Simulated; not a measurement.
Calculated electric field gradients for AlHO2

The cell is a structure deposited in the COD, its atoms then relaxed with PBE in this cell.

```cif
data_AlHO2
_symmetry_space_group_name_H-M 'Pnma'
_symmetry_Int_Tables_number 62
_cell_length_a 9.3690
_cell_length_b 2.8281
_cell_length_c 4.3540
_cell_angle_alpha 90.000
_cell_angle_beta 90.000
_cell_angle_gamma 90.000
loop_
_atom_site_label
_atom_site_type_symbol
_atom_site_symmetry_multiplicity
_atom_site_Wyckoff_symbol
_atom_site_fract_x
_atom_site_fract_y
_atom_site_fract_z
Al Al 4 c 0.8579 0.2500 0.0495
H H 4 c 0.0939 0.2500 0.4180
O9 O 4 c 0.1961 0.2500 0.6998
O13 O 4 c 0.0551 0.2500 0.1992
```

One atom of each set is listed.

Computed with an electronic-structure code: DFT, PBE, plane waves and PAW, scalar-relativistic, 420 eV cutoff, Γ-centred 3×8×6 k-points, Fermi–Dirac smearing 0.02 eV.

C_Q = eQV_zz/h, which is 24.18 MHz for Q = 1 b and V_zz = 10²¹ V/m²; η = (V_xx − V_yy)/V_zz.

²⁷Al: I = 5/2, Q = 146.6 mb; H-2: I = 1, Q = 2.858 mb; 17O: I = 5/2, Q = -25.58 mb. Q values from Pyykkö, Mol. Phys. 116, 1328 (2018).

(1) Which values are expected at the nuclei?

Results:

(1) 

```csv
site,atoms,first shell,V_zz (10²¹ V/m²),η,C_Q (MHz)
Al,4,6 O at 1.86–1.96 Å,0.67,0.73,2.37
H,4,1 O at 1.02 Å; also 1 O at 1.56 Å,2.21,0.02,0.152
O9,4,3 Al at 1.86 Å; also 3 H at 1.56–2.60 Å,-2.60,0.59,1.61
O13,4,"1 H at 1.02 Å, 3 Al at 1.96 Å; also 1 Al at 3.04 Å",7.50,0.12,-4.64
```

At H V_zz points along its bond to O (within 4°). At O9 V_zz stands upright on the plane through its three neighbours (within 5°). At O13 V_zz points along its shortest bond, to H (within 3°).

At this cell the PBE pressure is 8 GPa, so with PBE the cell would grow if it were relaxed. The entry's hydrogen positions were far off; the other atoms hardly move on relaxation.

The relaxation (8 steps) took 67 s of wall time (67 s of CPU time) and 0.46 GiB at its peak, on 1 thread of Arm Neoverse V2 (aarch64; 8 cores open to the job, memory cap 2.5 GiB, no GPU), a shared host with a load of 0.6 a core.
